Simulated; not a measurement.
A plane-wave DFT run (scalar-relativistic PAW potentials unless the input names others): input and command.

```yaml
crystal:
  lattice:
    - [6.5066399232, 0.0, 0.0]
    - [-3.2533199616, 5.6349154668, 0.0]
    - [0.0, 0.0, 3.8493903993]
  atoms:
    - { symbol: Zr, position: [0.4159489532, 0.4159489532, 0.0] }
    - { symbol: Zr, position: [0.5840510468, 0.0, 0.0] }
    - { symbol: Zr, position: [0.0, 0.5840510468, 0.0] }
    - { symbol: P, position: [0.6666666667, 0.3333333333, 0.5] }
    - { symbol: P, position: [0.3333333333, 0.6666666667, 0.5] }
    - { symbol: P, position: [0.0, 0.0, 0.0] }
    - { symbol: Ru, position: [0.7554865466, 0.7554865466, 0.5] }
    - { symbol: Ru, position: [0.2445134534, 0.0, 0.5] }
    - { symbol: Ru, position: [0.0, 0.2445134534, 0.5] }
basis:
  ecutwfc: 500
kpoints:
  mp_grid: { grid: [6, 5, 11] }
hamiltonian:
  xc: r2scan
scf:
  occupations: { method: gaussian, width: 0.1 }
  max_iter: 100
output:
  forces: true
  eigenvalues: true
  stress: true
```

```bash
dft run input.yaml --threads 2 --pin off --max-ram 5120MiB --backend cpu --events-out ev --progress --plain --runs-dir out
```

Abridged log:
```
Warning: crystal.symmetry: narrowed to the stabiliser of the k-point mesh — unitary ops 12 → 2; excluded 10 operations that carry a point of the 6×5×11 mesh (shift [0, 0, 0]) off the mesh (the run samples exactly the mesh kpoints.mp_grid names, as under crystal.symmetry.detect: false, and its converged state has the mesh's symmetry, not the crystal's; ε∞, the Born charges and the force constants of a linear response (`dielectric:` by the response, `phonons.method: dfpt`) are averaged over those of the crystal's operations that the state keeps within a tolerance, where `mesh_tensors`, `unaverag ...
Basis set: ecut = 500 eV, 3561 PW (Γ), exchange–correlation on 192×192×120 points (64 copies of the dense FFT grid, shifted against one another)
Bands: 60, of which v1, the nominal top of the filled ones, is band 50 counted from 1 (49 counted from 0)
Symmetry: 2 space group operations
k-points: 96 of 330 (time reversal used)
SCF iter   1: F=—  HF=-32545.365431 eV  |F-HF|=—  |Δ(HF+E_count)|=         —  Δρ=1.39e-2  dr2=5.89e-1  dr2_τ=9.66e-2  ethr=1.77e-3  ⟨swp⟩=6.0  Hψ=21260  notcnv=0
SCF iter   2: F=—  HF=-32545.472789 eV  |F-HF|=—  |Δ(HF+E_count)|=   1.07e-1  Δρ=6.88e-3  dr2=4.71e-2  dr2_τ=2.15e-2  ethr=5.95e-4  ⟨swp⟩=2.8  Hψ=9392  notcnv=0  defer=312
SCF iter   3: F=—  HF=-32545.477870 eV  |F-HF|=—  |Δ(HF+E_count)|=   5.08e-3  Δρ=3.45e-3  dr2=2.10e-2  dr2_τ=6.40e-4  ethr=4.76e-5  ⟨swp⟩=2.3  Hψ=8346  notcnv=0  defer=312
SCF iter   4: F=—  HF=-32545.478070 eV  |F-HF|=—  |Δ(HF+E_count)|=   2.00e-4  Δρ=7.28e-4  dr2=5.87e-4  dr2_τ=5.73e-5  ethr=2.12e-5  ⟨swp⟩=2.1  Hψ=8028  notcnv=0  defer=312
SCF iter   5: F=—  HF=-32545.478403 eV  |F-HF|=—  |Δ(HF+E_count)|=   3.33e-4  Δρ=6.16e-4  dr2=1.15e-3  dr2_τ=8.51e-5  ethr=5.93e-7  ⟨swp⟩=2.0  Hψ=8856  notcnv=0  defer=312
SCF iter   6: F=—  HF=-32545.478371 eV  |F-HF|=—  |Δ(HF+E_count)|=   3.19e-5  Δρ=2.54e-4  dr2=2.10e-4  dr2_τ=1.22e-5  ethr=5.93e-7  ⟨swp⟩=2.0  Hψ=6780  notcnv=0  defer=312
SCF iter   7: F=—  HF=-32545.478382 eV  |F-HF|=—  |Δ(HF+E_count)|=   1.14e-5  Δρ=5.09e-5  dr2=3.21e-6  dr2_τ=1.63e-7  ethr=2.12e-7  ⟨swp⟩=2.0  Hψ=7196  notcnv=0  defer=312
SCF iter   8: F=—  HF=-32545.478559 eV  |F-HF|=—  |Δ(HF+E_count)|=   1.77e-4  Δρ=1.59e-5  dr2=4.66e-7  dr2_τ=2.17e-8  ethr=3.24e-9  ⟨swp⟩=2.0  Hψ=10527  notcnv=0  defer=312
SCF iter   9: F=—  HF=-32545.478559 eV  |F-HF|=—  |Δ(HF+E_count)|=   4.03e-7  Δρ=1.09e-5  dr2=3.37e-7  dr2_τ=2.51e-8  ethr=1.01e-10  ⟨swp⟩=11.2  Hψ=25507  notcnv=0
SCF iter  10: F=-32545.478559 eV  HF=-32545.478559 eV  |F-HF|=3.42e-8  |Δ(HF+E_count)|=   1.50e-8  Δρ=4.53e-6  dr2=4.91e-8  dr2_τ=4.15e-9  ethr=1.01e-10  ⟨swp⟩=3.0  Hψ=21702  notcnv=0
SCF 1 converged in 10 iterations: F = -32545.478559 eV  dr2 = 4.91e-8
SCF converged after 10 iterations
Free energy (F): -32545.478559 eV
Harris-Foulkes:  -32545.478559 eV  (|F-HF|=3.42e-8)
Internal energy: -32545.443730 eV  (E = F + TS)
E sigma→0 (E₀):  -32545.461145 eV
Entropy (-TS):   -0.034829 eV (-3.870 meV/atom)
Fermi energy:    17.493698 eV
--- Forces (eV/Å), atoms counted from 1 ---
  atom   1  Zr     0.00535538    -0.00001635     0.00000000
  atom   2  Zr     0.00117352     0.00150555     0.00000000
  atom   3  Zr    -0.00176322     0.01068323     0.00000000
  atom   4  P     -0.00415432    -0.00470145     0.00000000
  atom   5  P      0.00042257     0.00086136     0.00000000
  atom   6  P      0.00755778     0.00343579     0.00000000
  atom   7  Ru     0.00243124     0.00879609     0.00000000
  atom   8  Ru    -0.01168147    -0.00178480     0.00000000
  atom   9  Ru     0.00061523    -0.01883456     0.00000000
--- Stress (GPa, compression-positive) ---
       -6.072177       0.034397       0.000000
        0.034397      -6.097313       0.000000
        0.000000       0.000000      -6.323336
  P = ⅓ Tr σ = -6.1643 GPa (-61.643 kbar)
```

One setting here is unusual or wrong in general: a mesh that breaks the symmetry (kpoints.mp_grid.grid: [6, 6, 10] → [6, 5, 11]). For this cell it did little harm to the result: the run converged in 10 SCF iterations with an energy at zero smearing 0.81 meV/atom below the reference's, pressure -6.16 GPa, largest force 0.019 eV/Å, no gap on the mesh. The program drops the symmetry operations that the mesh breaks, which leaves more k-points to solve, 96 here. The stress tensor, though, breaks the crystal's symmetry by up to 0.03 GPa, which comes from the mesh. A reference run on usual settings, whose relaxation ended at this geometry, converged, and the end of its own relaxation has pressure -6.15 GPa, largest force 0.006 eV/Å, no gap on the mesh (its cell was held, or driven to that pressure on purpose).

It took 2.3 min on 2 threads of Intel(R) Xeon(R) Processor @ 2.50GHz (Skylake/Cascade Lake), on a shared host, peak memory 1.2 GiB.